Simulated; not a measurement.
The system is ZrO2.

```xyz
6
Lattice="4.8677 0.0000 0.0000 0.0000 4.8677 0.0000 0.0000 0.0000 3.2588" Properties=species:S:1:pos:R:3 pbc="T T T"
Zr    2.4339    2.4339    1.6294
Zr    0.0000    0.0000    0.0000
O     1.4876    3.3801    0.0000
O     3.9214    3.9214    1.6294
O     0.9463    0.9463    1.6294
O     3.3801    1.4876    0.0000
```

Measurements of this composition are mostly on another form, of space group No. 14.

Base run:

```yaml
Program: an electronic-structure code
Functional: PBE
Potentials_or_basis: built-in PAW
Cutoff: "420 eV (not typed: the program's choice for these potentials)"
k_mesh: 5 × 5 × 6
Occupations: fermi-dirac, width 0.05 eV
Spin: no spin polarisation
```

Its results: band gap on the k mesh 3.62 eV, direct; pressure 3.0 GPa; largest force 0.006 eV/Å.

The run is repeated on the same cell with these changes: functional from PBE to PBEsol. What comes out?

Band gap on the k mesh 3.55 eV, direct; pressure -2.8 GPa; largest force 0.061 eV/Å.

PBEsol binds more tightly than PBE, so the same cell stands under less pressure.

Caveats: odd divisions of the mesh miss points on the zone boundary, where band edges often lie, so the gap on the mesh can be too wide (some runs); the PAW data sets come from PBE, with cores solved anew for the run's functional, which leaves a small shift of forces and pressure (some runs).

Timing: of two timed runs behind this (inputs of 6 atoms), the shorter needed 4.1 s of wall time and the longer 9.2 s, on 2 threads of Arm Neoverse V2. Of these: PBE band structure, 9.2 s. Launch command: `dft run input.yaml --threads 2 --pin off --max-ram 5632MiB --backend cpu --events-out ev --progress --plain --runs-dir out`. The hosts were shared, and the program was a development build.
